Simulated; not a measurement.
NaTiPO₅: field gradients at two levels of theory

Cell: a Materials Project structure (computed, not necessarily an observed phase), atoms as given.

```cif
data_NaTiPO5
_symmetry_space_group_name_H-M 'P2_1/c'
_symmetry_Int_Tables_number 14
_cell_length_a 6.7261
_cell_length_b 8.5828
_cell_length_c 7.2103
_cell_angle_alpha 90.000
_cell_angle_beta 115.387
_cell_angle_gamma 90.000
loop_
_atom_site_label
_atom_site_type_symbol
_atom_site_symmetry_multiplicity
_atom_site_Wyckoff_symbol
_atom_site_fract_x
_atom_site_fract_y
_atom_site_fract_z
Na Na 4 e 0.7505 0.0790 0.2275
Ti Ti 4 e 0.7515 0.7427 0.9831
P P 4 e 0.2504 0.5706 0.7506
O13 O 4 e 0.7523 0.6824 0.7520
O17 O 4 e 0.3373 0.4667 0.6234
O21 O 4 e 0.1590 0.4687 0.8751
O25 O 4 e 0.0695 0.8180 0.1042
O29 O 4 e 0.4365 0.8217 0.3992
```

One atom of each set is listed.

First run. Method: Kohn–Sham DFT, PBE, plane waves and PAW, scalar-relativistic, 420 eV cutoff, Γ-centred 4×3×3 k-points, Fermi–Dirac smearing 0.02 eV.

| site | V_zz (10²¹ V/m²) | η |
| --- | --- | --- |
| Na | -1.37 | 0.75 |
| Ti | -10.39 | 0.30 |
| P | -0.53 | 0.83 |
| O13 | -0.91 | 0.64 |
| O17 | 9.60 | 0.19 |
| O21 | 9.66 | 0.18 |
| O25 | 9.89 | 0.14 |
| O29 | 9.84 | 0.15 |

Second run. The same atoms and settings, except that the functional is r2SCAN and the cutoff is 500 eV.

Problem. What does the second run give?

Solution. 

```csv
site,V_zz,η,change of V_zz
Na,-1.43,0.78,-0.06
Ti,-10.24,0.28,+0.15
P,-0.57,0.74,-0.04
O13,-0.70,0.86,+0.21
O17,9.81,0.19,+0.21
O21,9.87,0.18,+0.21
O25,10.09,0.12,+0.20
O29,10.04,0.14,+0.20
```

The largest change of V_zz is on O21, from 9.66 to 9.87. In per cent, |V_zz| changes by +5 on Na, -1 on Ti, +8 on P, -23 to +2 on O (all sites that start above 0.5). Where |V_zz| stays above 0.1, η moves most on O13, from 0.64 to 0.86.

For the second run: At this cell the r2SCAN pressure is -5 GPa, so with r2SCAN the cell would shrink if it were relaxed. The entry's cell may itself be off. The largest force is 0.4 eV/Å, so the atoms aren't at the calculated equilibrium and relaxing them would move these values.

Of two timed runs behind this (inputs of 32 atoms), the shorter took 1.9 min of wall time and the longer 3.5 min, on one thread of Arm Neoverse V1. Launch command: `dft run input.yaml --threads 1 --pin off --max-ram 2560MiB --backend cpu --events-out ev --progress --plain --runs-dir out`. The hosts were shared, so the times are rough. The program was a development build.
